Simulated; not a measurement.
**Zn$_{23}$S$_{24}$: course of a relaxation**

The calculation used DFT PBE, scalar-relativistic, plane waves, PAW. (420 eV cutoff, 2×2×2 k-mesh, shifted by half a step, Gaussian smearing of 0.01 eV, collinear spin)

What was changed: Zn vacancy (site b), charge -1, atoms relaxed at the host's cell.

In a supercell of 47 atoms the defect feels its periodic images, and the cell reads as a metal on the mesh, so a level in the gap can't be told from a carrier in the bands.

Command:

```bash
dft run input.yaml --threads 4 --pin off --max-ram 10240MiB --backend cpu --events-out ev --progress --plain --runs-dir out
```

Input:

```yaml
crystal:
  lattice:
    - [3.8440669338, -6.6581192371, -6.3046430411]
    - [-7.6881338677, 1.0e-10, -6.3046430411]
    - [3.8440669339, 6.6581192371, -6.3046430411]
  atoms:
    - { symbol: Zn, position: [0.3331674201, 0.4998340867, 0.1665007534] }
    - { symbol: Zn, position: [0.9961450797, 0.6680771641, 0.3377526034] }
    - { symbol: Zn, position: [0.5044192701, 0.1628117464, 0.3347438307] }
    - { symbol: Zn, position: [0.5014104974, 0.6710859367, 0.8294784131] }
    - { symbol: Zn, position: [0.1669777895, 0.3330789142, 0.5002692989] }
    - { symbol: Zn, position: [0.8301501736, 1.0001862612, 0.1713685647] }
    - { symbol: Zn, position: [0.1664122475, 0.8336026322, 1.0003111229] }
    - { symbol: Zn, position: [0.8335195946, 0.5047018981, 0.663483507] }
    - { symbol: Zn, position: [0.6669359656, 0.3336444562, 0.9997455809] }
    - { symbol: Zn, position: [0.3380352314, 0.9968168403, 0.6668529279] }
    - { symbol: Zn, position: [0.9992140227, 0.1658806894, 0.832547356] }
    - { symbol: Zn, position: [0.6636877422, 0.504155348, 0.3348290695] }
    - { symbol: Zn, position: [0.3340443017, 0.165975375, 0.9998701254] }
    - { symbol: Zn, position: [0.9993087084, 0.3332034587, 0.167377635] }
    - { symbol: Zn, position: [0.5014957362, 0.8303544089, 0.1708220146] }
    - { symbol: Zn, position: [0.5001557116, 0.3340783578, 0.6662160012] }
    - { symbol: Zn, position: [0.1674116912, 0.9995493345, 0.333489045] }
    - { symbol: Zn, position: [0.8328826678, 0.6668223783, 1.0007450245] }
    - { symbol: Zn, position: [0.1665367921, 0.5007109683, 0.8326420417] }
    - { symbol: Zn, position: [0.830124058, 0.1638814599, 0.4976411224] }
    - { symbol: Zn, position: [0.6643077891, 0.9967907246, 0.8305481266] }
    - { symbol: Zn, position: [0.3374886813, 0.6681624028, 0.4970210756] }
    - { symbol: Zn, position: [0.9972147932, 0.8309744558, 0.6634573913] }
    - { symbol: S, position: [0.5428124132, 0.7094790799, 0.3761457466], spin: 0.25 }
    - { symbol: S, position: [0.208226494, 0.3748931607, 0.0415598274] }
    - { symbol: S, position: [0.8748122994, 0.5416528783, 0.2091456931] }
    - { symbol: S, position: [0.3758123598, 0.0414789661, 0.2083195449] }
    - { symbol: S, position: [0.3749862116, 0.5424790264, 0.7081456328] }
    - { symbol: S, position: [0.0415559433, 0.2081529971, 0.3756936592] }
    - { symbol: S, position: [0.708312802, 0.875561649, 0.041603887] }
    - { symbol: S, position: [0.0414863304, 0.7090269925, 0.8748892767] }
    - { symbol: S, position: [0.7088949824, 0.3749372203, 0.5416461354] }
    - { symbol: S, position: [0.5423603259, 0.20822261, 0.8748196638] }
    - { symbol: S, position: [0.2082705536, 0.8749794687, 0.5422283157] }
    - { symbol: S, position: [0.8750335909, 0.0417002575, 0.7083669242] }
    - { symbol: S, position: [0.5417243453, 0.3744457472, 0.2088078741] }
    - { symbol: S, position: [0.20870603, 0.0419269198, 0.8746605081] }
    - { symbol: S, position: [0.8752602531, 0.2079938415, 0.0420393634] }
    - { symbol: S, position: [0.3754745408, 0.708391012, 0.0411124138] }
    - { symbol: S, position: [0.3752234372, 0.20810119, 0.5417489485] }
    - { symbol: S, position: [0.0414345234, 0.8750822819, 0.2085567706] }
    - { symbol: S, position: [0.7084156152, 0.5418901039, 0.8747678567] }
    - { symbol: S, position: [0.0413271748, 0.3753726967, 0.7085935865] }
    - { symbol: S, position: [0.7082588328, 0.0394116232, 0.3767964967], spin: 0.25 }
    - { symbol: S, position: [0.5434631634, 0.8749254994, 0.7060782899], spin: 0.25 }
    - { symbol: S, position: [0.2077790805, 0.5421412074, 0.3750576786] }
    - { symbol: S, position: [0.8727449565, 0.7101298301, 0.5415921661], spin: 0.25 }
  host:
    lattice:
      - [3.8440669338, 0.0, 0.0]
      - [-1.9220334669, 3.3290596186, 0.0]
      - [0.0, 0.0, 6.3046430411]
    atoms:
      - { symbol: Zn, position: [0.3333333333, 0.6666666667, 0.0002666736] }
      - { symbol: Zn, position: [0.6666666667, 0.3333333333, 0.5002666736] }
      - { symbol: S, position: [0.3333333333, 0.6666666667, 0.3747333264] }
      - { symbol: S, position: [0.6666666667, 0.3333333333, 0.8747333264] }
total_charge: -1
basis:
  ecutwfc: 420
  xc_grid: 2
kpoints:
  mp_grid: { grid: [2, 2, 2], shift: [0.5, 0.5, 0.5] }
hamiltonian:
  xc: pbe
scf:
  occupations: { method: gaussian, width: 0.01 }
output:
  forces: true
  stress: false
  eigenvalues: true
  populations: true
  charged_corrections:
    defect_position: [0.66657778, 0.83324444, 0.49991111]
    epsilon: [[9.0014, 0.0, 0.0], [0.0, 9.0014, 0.0], [0.0, 0.0, 9.607]]
  write_density: true
  write_potential: true
  elf: true
  volumetric_format: npy
magnetization:
  spin_polarized: true
relax:
  adjacent_minimum: "off"
  f_tol: 0.025
  max_steps: 45
```

F is the free energy.

Steps:

```
step F − F(1) (eV) largest force component (eV/Å)
   1         0.0000                           0.179
   2        -0.0137                           0.119
   3        -0.0208                           0.019
   4        -0.0208                           0.019
```

Relaxed structure:

```cif
data_structure
_symmetry_space_group_name_H-M 'P 1'
_symmetry_Int_Tables_number 1
_cell_length_a 9.9426
_cell_length_b 9.9426
_cell_length_c 9.9426
_cell_angle_alpha 84.081
_cell_angle_beta 84.081
_cell_angle_gamma 84.081
_cell_volume 968.18
loop_
_atom_site_label
_atom_site_type_symbol
_atom_site_fract_x
_atom_site_fract_y
_atom_site_fract_z
_atom_site_occupancy
Zn1 Zn 0.33340 0.50007 0.16674 1
Zn2 Zn 0.99544 0.66759 0.33918 1
Zn3 Zn 0.50585 0.16211 0.33426 1
Zn4 Zn 0.50093 0.67252 0.82878 1
Zn5 Zn 0.16723 0.33328 0.49978 1
Zn6 Zn 0.82931 0.00058 0.17319 1
Zn7 Zn 0.16661 0.83311 0.00056 1
Zn8 Zn 0.83392 0.50653 0.66264 1
Zn9 Zn 0.66645 0.33390 0.99995 1
Zn10 Zn 0.33986 0.99597 0.66725 1
Zn11 Zn 0.99906 0.16573 0.83239 1
Zn12 Zn 0.65991 0.50679 0.33448 1
Zn13 Zn 0.33413 0.16552 0.00030 1
Zn14 Zn 0.99886 0.33363 0.16747 1
Zn15 Zn 0.50115 0.82658 0.17346 1
Zn16 Zn 0.50058 0.33457 0.66565 1
Zn17 Zn 0.16791 0.99899 0.33391 1
Zn18 Zn 0.83232 0.66725 0.00124 1
Zn19 Zn 0.16696 0.50080 0.83219 1
Zn20 Zn 0.82902 0.16446 0.49671 1
Zn21 Zn 0.66337 0.99569 0.83113 1
Zn22 Zn 0.34013 0.66782 0.49324 1
Zn23 Zn 0.99779 0.83004 0.66236 1
S1 S 0.54522 0.71189 0.37855 1
S2 S 0.20792 0.37458 0.04125 1
S3 S 0.87376 0.54142 0.20937 1
S4 S 0.37604 0.04042 0.20809 1
S5 S 0.37476 0.54270 0.70709 1
S6 S 0.04189 0.20801 0.37555 1
S7 S 0.70788 0.87571 0.04282 1
S8 S 0.04135 0.70888 0.87522 1
S9 S 0.70904 0.37616 0.54121 1
S10 S 0.54222 0.20856 0.87468 1
S11 S 0.20949 0.87455 0.54237 1
S12 S 0.87514 0.04181 0.70847 1
S13 S 0.54102 0.37364 0.20819 1
S14 S 0.20854 0.04185 0.87468 1
S15 S 0.87518 0.20802 0.04187 1
S16 S 0.37486 0.70769 0.04031 1
S17 S 0.37553 0.20822 0.54161 1
S18 S 0.04155 0.87495 0.20887 1
S19 S 0.70828 0.54220 0.87488 1
S20 S 0.04135 0.37520 0.70852 1
S21 S 0.70827 0.03881 0.37817 1
S22 S 0.54484 0.87494 0.70547 1
S23 S 0.20698 0.54152 0.37435 1
S24 S 0.87214 0.71150 0.54160 1
```

The run converged. The run took 6.7 min on 4 threads of Arm Neoverse V1 (shared host), peak memory 4.5 GiB.

The relaxation kept the symmetry at the defect while a level is partly filled, so a distortion that splits the level (Jahn–Teller) was held off and may lie lower. The cell is also small for a charged defect.